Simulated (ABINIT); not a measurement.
Crystal: CaF2 (Fluorite).

```xyz
3
Lattice="0.0000 2.7310 2.7310 2.7310 0.0000 2.7310 2.7310 2.7310 0.0000" Properties=species:S:1:pos:R:3 pbc="T T T"
Ca    0.0000    0.0000    0.0000
F     4.0965    4.0965    4.0965
F     1.3655    1.3655    1.3655
```

```yaml
Program: ABINIT 10.8.3 (patched build)
Task: single point
Functional: PBE
Potentials_or_basis: JTH PAW PBE v2.0
Cutoff: 626 eV
k_mesh: 8 × 8 × 8
Occupations: fermi-dirac, width 0.05 eV
Spin: no spin polarisation
```

On this cell: pressure 2.0 GPa; largest force zero by symmetry; band gap on the k mesh 7.29 eV, indirect (least direct gap 7.54 eV).

The same run follows on a disturbed copy (atoms moved at random, drawn with an rms of 0.05 Å):

```xyz
3
Lattice="0.0000 2.7310 2.7310 2.7310 0.0000 2.7310 2.7310 2.7310 0.0000" Properties=species:S:1:pos:R:3 pbc="T T T"
Ca   -0.0491    0.0212    0.0300
F     4.1303    4.0994    4.0892
F     1.3152    1.3500    1.3442
```

**Question.** What changes?

**Answer.** The energy moves by +7.8 meV/atom; pressure 2.3 GPa; largest force 0.398 eV/Å; band gap on the k mesh 7.26 eV, indirect (least direct gap 7.52 eV).

Forces on the atoms (eV/Å):
```
Ca   0.166 -0.154 -0.213
F   -0.392  0.024  0.064
F    0.227  0.130  0.149
```

Stress tensor (GPa, compression positive):
```
2.41 0.05 0.04
0.05 2.25 0.93
0.04 0.93 2.22
```

A k mesh can miss the band edges.

Timing: of two timed runs behind this (PBE single point; inputs of 3 atoms), the shorter needed 19 s of wall time and the longer 2.7 min, on one thread of Arm Neoverse V2. Launch command: `abinit run.abi > log 2>&1`. The hosts were shared with other jobs.
